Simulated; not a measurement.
TiS2: band structure with PBE

Crystal: TiS2.

```xyz
3
Lattice="3.4120 0.0000 0.0000 -1.7060 2.9549 0.0000 0.0000 0.0000 5.6950" Properties=species:S:1:pos:R:3 pbc="T T T"
Ti    0.0000    0.0000    0.0000
S     1.7060    0.9850    4.2713
S     0.0000    1.9699    1.4238
```

- Program: an electronic-structure code
- Task: band structure
- Functional: PBE
- Potentials or basis: built-in PAW
- Cutoff: 420 eV (not typed: the program's choice for these potentials)
- k mesh: 9 × 9 × 5
- Occupations: fermi-dirac, width 0.05 eV
- Spin: no spin polarisation
- Path: [["G", "M", "K", "G", "A", "L", "H", "A"], ["L", "M"], ["K", "H"]]
- Points for each segment of the path: 14

```yaml
Pressure: 0.4 GPa
Largest_force: 0.133 eV/Å
Band_gap_on_the_k_mesh: none (metal or under the smearing width)
```

Forces in eV/Å, atoms in the order of the input:
```
Ti   0.000  0.000  0.000
S    0.000  0.000  0.133
S    0.000  0.000 -0.133
```

Stress tensor (GPa, compression positive):
```
0.05 0.00 0.00
0.00 0.05 0.00
0.00 0.00 1.07
```

Levels at the corners of the path, in eV from the Fermi level:
```tsv
point	band 9	band 10	band 11	band 12	band 13	band 14	band 15	band 16
Γ	-2.77	-0.03	0.06	0.06	0.49	0.49	0.91	3.43
M	-2.90	-2.65	-2.63	-1.59	0.21	1.52	1.92	3.67
K	-4.09	-2.64	-2.64	-2.34	1.15	1.78	1.78	2.95
Γ	-2.77	-0.03	0.06	0.06	0.49	0.49	0.91	3.43
A	-2.73	-2.44	-0.11	-0.11	0.47	0.47	1.49	3.73
L	-2.81	-2.80	-1.26	-1.26	-0.05	1.51	1.89	3.34
H	-3.82	-3.03	-2.20	-2.20	1.17	1.46	1.46	3.63
A	-2.73	-2.44	-0.11	-0.11	0.47	0.47	1.49	3.73
L	-2.81	-2.80	-1.26	-1.26	-0.05	1.51	1.89	3.34
M	-2.90	-2.65	-2.63	-1.59	0.21	1.52	1.92	3.67
K	-4.09	-2.64	-2.64	-2.34	1.15	1.78	1.78	2.95
H	-3.82	-3.03	-2.20	-2.20	1.17	1.46	1.46	3.63
```

It took 4.8 s on 2 threads of AMD EPYC 7R43 64-Core Processor (Zen 3), on a shared host, peak memory 0.38 GiB.
